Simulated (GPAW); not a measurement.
# TiCo2 (Fd-3m) in GPAW: further runs

One crystal, TiCo2, is run at these levels: PBEsol; tasks: relaxation of cell and atoms.

Everything below comes from runs of GPAW 26.7.0. Logs are shortened: lines on timing, memory, paths and dates and some standing lists are left out, and cuts for length are marked. The log counts tension as positive stress, the text compression.

## 1. The structure

It takes space group Fd-3m (No. 227, cubic). The conventional cell has a = 6.704 Å, b = 6.704 Å, c = 6.704 Å, α = 90.00°, β = 90.00°, γ = 90.00°. Co (site symmetry -3m) is surrounded by 6 Co at 2.37 Å. Ti (site symmetry -43m) is surrounded by 12 Co at 2.78 Å and 4 Ti at 2.90 Å.

## 2. Relaxation of cell and atoms, PBEsol, collinear spin, ferromagnetic start, target pressure 5 GPa, at which the enthalpy is minimised

The input, run.py:

```python
from ase import Atoms
from ase.filters import FrechetCellFilter
from ase.io import write
from ase.optimize import BFGS
from ase.units import GPa
from gpaw import GPAW, PW, setup_paths

setup_paths.insert(0, '.')

atoms = Atoms(['Co', 'Co', 'Co', 'Co', 'Ti', 'Ti'],
              cell=[[0.0, 3.352, 3.352],
                    [3.352, 0.0, 3.352],
                    [3.352, 3.352, 0.0]],
              scaled_positions=[[0.125, 0.625, 0.125],
                                [0.125, 0.125, 0.625],
                                [0.625, 0.125, 0.125],
                                [0.125, 0.125, 0.125],
                                [0.75, 0.75, 0.75],
                                [0.5, 0.5, 0.5]],
              pbc=True)
atoms.set_initial_magnetic_moments([2.0, 2.0, 2.0, 2.0, 1.0, 1.0])

calc = GPAW(mode=PW(600),
            xc='PBEsol',
            kpts={'size': (5, 5, 5), 'gamma': True},
            occupations={'name': 'fermi-dirac', 'width': 0.05},
            nbands=57,
            convergence={'density': 1e-05, 'forces': 0.0001},
            maxiter=150,
            txt='gpaw.txt')
atoms.calc = calc
opt = BFGS(FrechetCellFilter(atoms, scalar_pressure=5 * GPa), trajectory='relax.traj', logfile='-')
done = opt.run(fmax=0.02, steps=60)
calc.write('gs.gpw')
write('result.traj', atoms)
print('Converged:', done)
print('Cell:', atoms.cell.cellpar().round(4))
print('Volume:', round(atoms.get_volume(), 4))
print(atoms.get_scaled_positions().round(5))
```

Potentials or basis: PAW data sets generated in the run's folder for this functional, pw.

Command:

```console
> gpaw-setup -f PBEsol Co Ti
> OMP_NUM_THREADS=1 python run.py
```

gpaw.txt:

```text
__  _  _
 | _ |_)|_||  |
 |__||  | ||/\| - 26.7.0

Input parameters:
  mode=PW(ecut=600.0),
  convergence={'density': 1e-05, 'forces': 0.0001},
  kpts=MonkhorstPack(size=(5, 5, 5), gamma=True),
  maxiter=150,
  nbands=57,
  occupations=Occupations(name='fermi-dirac', width=0.05),
  xc=XC(name='PBEsol')

Diagonalizing LCAO Hamiltonian
Converting LCAO to pw mode

                    Ti

               Ti
        Co
           Co
            Co
       Co

Atoms  # Å, Bohr magnetons
|   | symbol |        x |        y |        z |    initial magnetic moments |
|---|--------|----------|----------|----------|-----------------------------|
| 0 |     Co | 2.514000 | 0.838000 | 2.514000 | ( 0.0000,  0.0000,  2.0000) |
| 1 |     Co | 2.514000 | 2.514000 | 0.838000 | ( 0.0000,  0.0000,  2.0000) |
| 2 |     Co | 0.838000 | 2.514000 | 2.514000 | ( 0.0000,  0.0000,  2.0000) |
| 3 |     Co | 0.838000 | 0.838000 | 0.838000 | ( 0.0000,  0.0000,  2.0000) |
| 4 |     Ti | 5.028000 | 5.028000 | 5.028000 | ( 0.0000,  0.0000,  1.0000) |
| 5 |     Ti | 3.352000 | 3.352000 | 3.352000 | ( 0.0000,  0.0000,  1.0000) |

Unit cell  # Å
| periodic |        x |        y |        z |  lengths |    angles |
|----------|----------|----------|----------|----------|-----------|
|      yes | 0.000000 | 3.352000 | 3.352000 | 4.740444 | 60.000000 |
|      yes | 3.352000 | 0.000000 | 3.352000 | 4.740444 | 60.000000 |
|      yes | 3.352000 | 3.352000 | 0.000000 | 4.740444 | 60.000000 |

Number of symmetries: 24
Symmetry operations  # r_c * U_cc + t_c -> r_c
|    | kind |            matrix            |
|----|------|------------------------------|
|  0 |  E   |  1, 0, 0,  0, 1, 0,  0, 0, 1 |
|  1 |  σ   |  1, 0, 0,  0, 0, 1,  0, 1, 0 |
|  2 |  σ   |  1, 0,-1,  0, 1,-1,  0, 0,-1 |
|  3 |  C3  |  1, 0,-1,  0, 0,-1,  0, 1,-1 |
|  4 |  C3  |  1,-1, 0,  0,-1, 1,  0,-1, 0 |
|  5 |  σ   |  1,-1, 0,  0,-1, 0,  0,-1, 1 |
|  6 |  σ   |  0, 1, 0,  1, 0, 0,  0, 0, 1 |
|  7 |  C3  |  0, 1, 0,  0, 0, 1,  1, 0, 0 |
|  8 |  C2  |  0, 1,-1,  1, 0,-1,  0, 0,-1 |
[... 256 lines left out ...]
Atoms  # Å, Bohr magnetons
|   | symbol |        x |        y |        z |    initial magnetic moments |
|---|--------|----------|----------|----------|-----------------------------|
| 0 |     Co | 2.506366 | 0.835456 | 2.506366 | ( 0.0000,  0.0000,  0.7896) |
| 1 |     Co | 2.506366 | 2.506366 | 0.835456 | ( 0.0000,  0.0000,  0.7896) |
| 2 |     Co | 0.835456 | 2.506366 | 2.506366 | ( 0.0000,  0.0000,  0.7896) |
| 3 |     Co | 0.835456 | 0.835456 | 0.835456 | ( 0.0000,  0.0000,  0.7896) |
| 4 |     Ti | 5.012733 | 5.012733 | 5.012733 | ( 0.0000,  0.0000, -0.2533) |
| 5 |     Ti | 3.341822 | 3.341822 | 3.341822 | ( 0.0000,  0.0000, -0.2533) |

Unit cell  # Å
| periodic |         x |         y |         z |  lengths |    angles |
|----------|-----------|-----------|-----------|----------|-----------|
|      yes | -0.000000 |  3.341822 |  3.341822 | 4.726050 | 60.000000 |
|      yes |  3.341822 | -0.000000 |  3.341822 | 4.726050 | 60.000000 |
|      yes |  3.341822 |  3.341822 | -0.000000 | 4.726050 | 60.000000 |

Number of symmetries: 24
Symmetry operations  # r_c * U_cc + t_c -> r_c
|    | kind |            matrix            |
|----|------|------------------------------|
|  0 |  E   |  1, 0, 0,  0, 1, 0,  0, 0, 1 |
|  1 |  σ   |  1, 0, 0,  0, 0, 1,  0, 1, 0 |
|  2 |  σ   |  1, 0,-1,  0, 1,-1,  0, 0,-1 |
|  3 |  C3  |  1, 0,-1,  0, 0,-1,  0, 1,-1 |
|  4 |  C3  |  1,-1, 0,  0,-1, 1,  0,-1, 0 |
|  5 |  σ   |  1,-1, 0,  0,-1, 0,  0,-1, 1 |
|  6 |  σ   |  0, 1, 0,  1, 0, 0,  0, 0, 1 |
|  7 |  C3  |  0, 1, 0,  0, 0, 1,  1, 0, 0 |
|  8 |  C2  |  0, 1,-1,  1, 0,-1,  0, 0,-1 |
[... 254 lines left out ...]
Atoms  # Å, Bohr magnetons
|   | symbol |        x |        y |        z |    initial magnetic moments |
|---|--------|----------|----------|----------|-----------------------------|
| 0 |     Co | 2.439487 | 0.813161 | 2.439487 | ( 0.0000,  0.0000,  0.7607) |
| 1 |     Co | 2.439487 | 2.439487 | 0.813161 | ( 0.0000,  0.0000,  0.7607) |
| 2 |     Co | 0.813161 | 2.439487 | 2.439487 | ( 0.0000,  0.0000,  0.7607) |
| 3 |     Co | 0.813161 | 0.813161 | 0.813161 | ( 0.0000,  0.0000,  0.7607) |
| 4 |     Ti | 4.878972 | 4.878972 | 4.878972 | ( 0.0000,  0.0000, -0.2398) |
| 5 |     Ti | 3.252648 | 3.252648 | 3.252648 | ( 0.0000,  0.0000, -0.2398) |

Unit cell  # Å
| periodic |        x |         y |         z |  lengths |    angles |
|----------|----------|-----------|-----------|----------|-----------|
|      yes | 0.000000 |  3.252648 |  3.252648 | 4.599939 | 60.000000 |
|      yes | 3.252648 | -0.000000 |  3.252648 | 4.599939 | 60.000000 |
|      yes | 3.252648 |  3.252648 | -0.000000 | 4.599939 | 60.000000 |

Number of symmetries: 24
Symmetry operations  # r_c * U_cc + t_c -> r_c
|    | kind |            matrix            |
|----|------|------------------------------|
|  0 |  E   |  1, 0, 0,  0, 1, 0,  0, 0, 1 |
|  1 |  σ   |  1, 0, 0,  0, 0, 1,  0, 1, 0 |
|  2 |  σ   |  1, 0,-1,  0, 1,-1,  0, 0,-1 |
|  3 |  C3  |  1, 0,-1,  0, 0,-1,  0, 1,-1 |
|  4 |  C3  |  1,-1, 0,  0,-1, 1,  0,-1, 0 |
|  5 |  σ   |  1,-1, 0,  0,-1, 0,  0,-1, 1 |
|  6 |  σ   |  0, 1, 0,  1, 0, 0,  0, 0, 1 |
|  7 |  C3  |  0, 1, 0,  0, 0, 1,  1, 0, 0 |
|  8 |  C2  |  0, 1,-1,  1, 0,-1,  0, 0,-1 |
[... 258 lines left out ...]
Atoms  # Å, Bohr magnetons
|   | symbol |        x |        y |        z |    initial magnetic moments |
|---|--------|----------|----------|----------|-----------------------------|
| 0 |     Co | 2.442577 | 0.814192 | 2.442577 | ( 0.0000,  0.0000, -0.0000) |
| 1 |     Co | 2.442577 | 2.442577 | 0.814192 | ( 0.0000,  0.0000, -0.0000) |
| 2 |     Co | 0.814192 | 2.442577 | 2.442577 | ( 0.0000,  0.0000, -0.0000) |
| 3 |     Co | 0.814192 | 0.814192 | 0.814192 | ( 0.0000,  0.0000, -0.0000) |
| 4 |     Ti | 4.885152 | 4.885152 | 4.885152 | ( 0.0000,  0.0000, -0.0000) |
| 5 |     Ti | 3.256768 | 3.256768 | 3.256768 | ( 0.0000,  0.0000, -0.0000) |

Unit cell  # Å
| periodic |        x |         y |         z |  lengths |    angles |
|----------|----------|-----------|-----------|----------|-----------|
|      yes | 0.000000 |  3.256768 |  3.256768 | 4.605766 | 60.000000 |
|      yes | 3.256768 | -0.000000 |  3.256768 | 4.605766 | 60.000000 |
|      yes | 3.256768 |  3.256768 | -0.000000 | 4.605766 | 60.000000 |

Number of symmetries: 24
Symmetry operations  # r_c * U_cc + t_c -> r_c
|    | kind |            matrix            |
|----|------|------------------------------|
|  0 |  E   |  1, 0, 0,  0, 1, 0,  0, 0, 1 |
|  1 |  σ   |  1, 0, 0,  0, 0, 1,  0, 1, 0 |
|  2 |  σ   |  1, 0,-1,  0, 1,-1,  0, 0,-1 |
|  3 |  C3  |  1, 0,-1,  0, 0,-1,  0, 1,-1 |
|  4 |  C3  |  1,-1, 0,  0,-1, 1,  0,-1, 0 |
|  5 |  σ   |  1,-1, 0,  0,-1, 0,  0,-1, 1 |
|  6 |  σ   |  0, 1, 0,  1, 0, 0,  0, 0, 1 |
|  7 |  C3  |  0, 1, 0,  0, 0, 1,  1, 0, 0 |
|  8 |  C2  |  0, 1,-1,  1, 0,-1,  0, 0,-1 |
[... 228 lines left out ...]
Forces  # eV/Ang
|        x |        y |        z |
|----------|----------|----------|
| -0.00002 |  0.00002 | -0.00002 |  # Co   0
| -0.00002 | -0.00002 |  0.00002 |  # Co   1
|  0.00002 | -0.00002 | -0.00002 |  # Co   2
|  0.00002 |  0.00002 |  0.00002 |  # Co   3
|  0.00000 |  0.00000 | -0.00000 |  # Ti   4
| -0.00000 | -0.00000 |  0.00000 |  # Ti   5

# Writing to gs.gpw (mode='')
```

It took 6.8 min on 1 thread of Arm Neoverse V2, shared host; peak memory 0.34 GiB.

What came out:

```yaml
Free_energy: -52.2864 eV
Relaxed_volume: 11.51 Å³/atom
Relaxed_cell: a = 4.606 Å, b = 4.606 Å, c = 4.606 Å, α = 60.00°, β = 60.00°, γ = 60.00°
Space_group_after_relaxing_to_0.05_Å: Fd-3m (No. 227)
Energy_change_on_relaxing_the_enthalpy_is_what_falls: -22.7 meV/atom
Ionic_steps: 4
Pressure_after_relaxing: 4.8 GPa
Band_gap_on_the_k_mesh: none (metal or under the smearing width)
Net_moment: 0.00 μB per cell
```

Step by step:
```
step  energy change (eV)  largest force (eV/Å)  pressure (GPa)  volume (Å³)
   1              0.0000                0.0000          -11.30        75.33
   2             -0.0405                0.0000           -9.79        74.64
   3             -0.1268                0.0001            5.79        68.82
   4             -0.1363                0.0000            4.79        69.09
```

Final structure:
```
Co Ti
1.0
     0.00000    3.25677    3.25677
     3.25677    0.00000    3.25677
     3.25677    3.25677    0.00000
Co Ti
4 2
Direct
  0.12500 0.62500 0.12500
  0.12500 0.12500 0.62500
  0.62500 0.12500 0.12500
  0.12500 0.12500 0.12500
  0.75000 0.75000 0.75000
  0.50000 0.50000 0.50000
```

Caveat: each step starts from the last one's moments, so a moment once lost doesn't come back; the starting moments collapsed, and a magnetic state may lie lower; the real-space grid changes only in steps as the cell moves.

(Part 1 of 2 ends here.)
